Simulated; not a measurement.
# MnAu2: band structure with PBEsol

Crystal: MnAu2.

```xyz
3
Lattice="-1.6815 1.6815 4.2960 1.6815 -1.6815 4.2960 1.6815 1.6815 -4.2960" Properties=species:S:1:pos:R:3 pbc="T T T"
Au    0.0000    0.0000    5.5848
Au    0.0000    0.0000    3.0072
Mn    0.0000    0.0000    0.0000
```

```
Program             : unnamed code
Task                : band structure
Functional          : PBEsol
Potentials or basis : all-electron LAPW, relativistic spinors
Cutoff              : 299 eV (chosen from the basis error)
Basis error allowed : 0.002 eV/atom
k mesh              : 8 × 8 × 8
Occupations         : fermi-dirac, width 0.05 eV
Spin                : non-collinear spin, ferromagnetic start, spin-orbit coupling
Starting moments    : [[0.0, 0.0, 0.0], [0.0, 0.0, 0.0], [2.309, 2.309, 2.309]] μB
```

The pressure is -0.1 GPa, the largest force is 1.978 eV/Å and the band gap along the path is none (metal or under the smearing width). The net moment is 3.97 μB per cell. The absolute moment is 4.21 μB per cell.

Forces in eV/Å, atoms in the order of the input:
```
Au   0.000  0.000  1.978
Au   0.000  0.000 -1.978
Mn   0.000  0.000  0.000
```

Stress tensor (GPa, compression positive):
```
-2.99  0.00 -0.01
 0.00 -2.99 -0.01
-0.01 -0.01  5.58
```

Levels at the corners of the path, in eV from the Fermi level:
| point | band 98 | band 99 | band 100 | band 101 | band 102 | band 103 | band 104 | band 105 |
| --- | --- | --- | --- | --- | --- | --- | --- | --- |
| Γ | -1.81 | -1.35 | -1.00 | 0.73 | 0.87 | 1.15 | 1.71 | 2.13 |
| X | -1.48 | -1.28 | -1.27 | -0.86 | 1.06 | 1.21 | 2.06 | 2.11 |
| Y | -1.34 | -1.20 | -0.73 | -0.72 | 1.10 | 1.22 | 1.52 | 1.73 |
| S | -1.90 | -1.71 | -1.56 | -1.29 | -1.24 | -1.21 | 1.16 | 1.21 |
| Γ | -1.81 | -1.35 | -1.00 | 0.73 | 0.87 | 1.15 | 1.71 | 2.13 |
| Z | -1.67 | -1.57 | -1.38 | -0.96 | 0.96 | 1.39 | 1.48 | 1.63 |
| S1 | -1.90 | -1.71 | -1.56 | -1.29 | -1.24 | -1.21 | 1.16 | 1.21 |
| N | -1.59 | -1.38 | -1.16 | -1.00 | -0.29 | -0.07 | 0.74 | 1.34 |

Moments on the atoms (μB; x, y, z):
```
Au  0.05 0.05 0.05
Au  0.05 0.05 0.05
Mn  2.03 2.03 2.03
```

Run time: 8.3 min on 4 threads of Intel(R) Xeon(R) Platinum 8375C CPU @ 2.90GHz (Ice Lake), on a shared host, peak memory 3 GiB.

Caveat: the k mesh is thin for a metal, which can move the energy by tens of meV per atom; the magnetic state may not be the lowest; forces of over 1 eV/Å show positions far from the minimum, so gaps and moduli don't describe the material at rest.
